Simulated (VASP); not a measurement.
NbIr: relaxation of cell and atoms with PBE0

NbIr:

```
CELL_PARAMETERS angstrom
2.85035 0.00000 0.00000
0.00000 2.85035 0.00000
0.00000 0.00000 3.86100
ATOMIC_POSITIONS crystal
Ir 0.00000 0.00000 0.00000
Nb 0.50000 0.50000 0.50000
```

```json
{
 "Program": "VASP 6.6.1",
 "Task": "relaxation of cell and atoms",
 "Functional": "PBE0",
 "Potentials or basis": "VASP PAW PBE potentials, release 64 (Ir, Nb_sv)",
 "Cutoff": "600 eV",
 "k mesh": "5 × 5 × 4",
 "Occupations": "fermi-dirac, width 0.05 eV",
 "Spin": "no spin polarisation",
 "Grid for exact exchange (PRECFOCK)": "Fast",
 "Exchange at q = 0": "default",
 "Further INCAR settings": "ALGO = Normal; EDIFF = 1e-07; IBRION = 2; EDIFFG = -0.01; NSW = 40; ISIF = 3"
}
```

The relaxed volume is 15.68 Å³/atom. The relaxed cell is a = 2.852 Å, b = 2.852 Å, c = 3.855 Å, α = 90.00°, β = 90.00°, γ = 90.00° and the space group after relaxing (to 0.05 Å) is P4/mmm (No. 123). The energy gained by relaxing is 0.1 meV/atom and the ionic steps are 5. The pressure after relaxing is 0.0 GPa. The band gap on the k mesh is none (metal or under the smearing width).

The path:
| step | energy change (eV) | largest force (eV/Å) | pressure (GPa) | volume (Å³) |
| --- | --- | --- | --- | --- |
| 1 | 0.0000 | 0.0000 | -0.17 | 31.37 |
| 2 | 0.0001 | 0.0000 | 0.59 | 31.29 |
| 3 | -0.0001 | 0.0000 | 0.19 | 31.34 |
| 4 | -0.0001 | 0.0000 | -0.32 | 31.39 |
| 5 | -0.0001 | 0.0000 | 0.02 | 31.35 |

Final structure:
```
Ir Nb
1.0
     2.85193    0.00000    0.00000
     0.00000    2.85193    0.00000
     0.00000    0.00000    3.85469
Ir Nb
1 1
Direct
  0.00000 0.00000 0.00000
  0.50000 0.50000 0.50000
```

Levels at points of the mesh, in eV from the Fermi level:
| k point | band 8 | band 9 | band 10 | band 11 | band 12 | band 13 | band 14 | band 15 |
| --- | --- | --- | --- | --- | --- | --- | --- | --- |
| (0.00, 0.00, 0.00) | -3.57 | -3.57 | -1.86 | -1.57 | 1.95 | 4.07 | 5.12 | 5.17 |
| (0.00, 0.00, 0.50) | -3.74 | -3.13 | -2.54 | -2.54 | -1.31 | 1.45 | 2.12 | 2.12 |

Wall time 63 min on 1 thread of AMD EPYC 7R13 Processor (Zen 3) (shared host), peak memory 0.14 GiB.

Caveat: the k mesh is coarse (spacing up to 0.44 Å⁻¹), so the values aren't converged, least of all with exact exchange; the PAW data sets were made with another functional, which shifts forces and pressure a little. Spin-orbit coupling is left out, which matters for the levels of Ir.
